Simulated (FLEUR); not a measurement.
MnAu:

```
CELL_PARAMETERS angstrom
3.20776 0.00000 0.00000
0.00000 3.20776 0.00000
0.00000 0.00000 3.20776
ATOMIC_POSITIONS crystal
Au 0.00000 0.00000 0.00000
Mn 0.50000 0.50000 0.50000
```

The cell comes from a database or a generator and needn't be the stable form of this composition.

Base run:

```yaml
Program: FLEUR MaX-R8.1 (later development tree)
Functional: LDA
Potentials_or_basis: all-electron
Basis: FLAPW
Kmax: 4.1 1/bohr
k_mesh: 8 × 8 × 8
Occupations: fermi-dirac, width 0.05 eV
Spin: collinear spin, ferromagnetic start
Starting_moments: "[0.0, 4.001] μB"
```

Its results: net moment 3.97 μB per cell; site moments Au +0.08; Mn +3.81 μB.

Q: The run is repeated on the same cell with these changes: functional from LDA to r2SCAN. What comes out?

A: Net moment 4.30 μB per cell; site moments Au +0.06; Mn +4.21 μB.

Caveats: the meta-GGA is that of a development version, with a GGA for the radial functions and cores and without core tails (some runs).

Not every run made on this cell is shown here.

Wall-clock times with 2 atoms in the input: LDA band structure, 90 s on one thread of Arm Neoverse V1; r2SCAN band structure, 95 s on one thread of Arm Neoverse V2. Launch command: `inpgen -f crystal.txt -profile fastHighL; fleur_MPI; fleur_MPI (bands)`. This isn't a like-for-like benchmark. The hosts were shared, so the times are rough.
